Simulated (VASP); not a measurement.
## BiF3 under changes of volume

One of the cells (12.214 Å³/atom); the others are scaled copies at fixed shape and fractional positions:

```xyz
4
Lattice="0.0000 2.9016 2.9016 2.9016 0.0000 2.9016 2.9016 2.9016 0.0000" Properties=species:S:1:pos:R:3 pbc="T T T"
Bi    0.0000    0.0000    0.0000
F     4.3524    4.3524    4.3524
F     2.9016    2.9016    2.9016
F     1.4508    1.4508    1.4508
```

The cell comes from a database or a generator and needn't be the stable form of this composition.

```yaml
Program: VASP 6.6.1
Functional: PBE
Potentials_or_basis: VASP PAW PBE potentials, release 64 (Bi_d, F)
Cutoff: 520 eV
k_mesh: 8 × 8 × 8
Occupations: fermi-dirac, width 0.05 eV
Spin: no spin polarisation
```

```tsv
volume (Å³/atom)	energy over the lowest point (meV/atom)	pressure (GPa)	gap on the mesh (eV)
11.256	28.47	10.8	4.43
11.496	14.29	7.2	4.32
11.735	5.20	4.1	4.20
12.214	0.00	-1.3	3.98
12.454	3.02	-3.6	3.87
12.693	?	?	?
```

**Question.** What does the run at 12.693 Å³/atom give?

**Answer.** Energy over the lowest point 9.28 meV/atom; pressure -5.6 GPa; gap on the mesh 3.76 eV.

Worked out: A Birch-Murnaghan fit of order 3 (a polynomial in V^(-2/3)) to the other rows has its minimum at 12.13 Å³/atom with B0 = V·E''(V) = 127 GPa and B' = 4.7. It gives 9.24 meV/atom at 12.693 Å³/atom, against the run's 9.28, and -dE/dV = -5.2 GPa, against -5.6. A straight line through the other rows of the gap, of slope -5.55 eV per unit of ln V, extrapolates to 3.77 eV, against the run's 3.76.

Energies are extrapolated to zero smearing.

Caveats: spin-orbit coupling is left out, which as a rule narrows the gap of such compounds by several tenths of an eV.

A mesh can miss the band edges.

Run times: 6 timed runs behind this (PBE equation of state; inputs of 4 atoms) took 71 to 76 s of wall time each (median 74 s), on one MPI rank of AMD EPYC 7571. Launch command: `mpirun -np 1 vasp_std > vasp.out`. The hosts were shared, so the times are rough.
